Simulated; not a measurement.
MnPt:

```
Pt Mn
1.0
     2.83000    0.00000    0.00000
     0.00000    2.83000    0.00000
     0.00000    0.00000    3.66000
Pt Mn
1 1
Direct
  0.50000 0.50000 0.50000
  0.00000 0.00000 0.00000
```

Base run:

```yaml
Program: an electronic-structure code
Functional: PBEsol
Potentials_or_basis: all-electron LAPW, scalar-relativistic
Cutoff: 266 eV (chosen from the basis error)
Basis_error_allowed: 0.001 eV/atom
k_mesh: 9 × 9 × 7
Occupations: fermi-dirac, width 0.05 eV
Spin: no spin polarisation
```

Its results: band gap on the k mesh none (metal or under the smearing width); pressure -28.9 GPa.

Question: The run is repeated on the same cell with these changes: spin from no spin polarisation to collinear spin, ferromagnetic start. What comes out?

Answer: Band gap on the k mesh none (metal or under the smearing width); pressure -4.1 GPa; net moment 4.14 μB per cell; site moments Pt +0.35; Mn +3.75 μB.

Caveats: the pressure on the cell as given is tens of GPa (some runs).

Time and hardware: of two timed runs behind this (PBEsol single point; inputs of 2 atoms), the shorter needed 12 s of wall time and the longer 28 s, on 2 threads of Arm Neoverse V2. The hosts were shared, and the program was a development build.
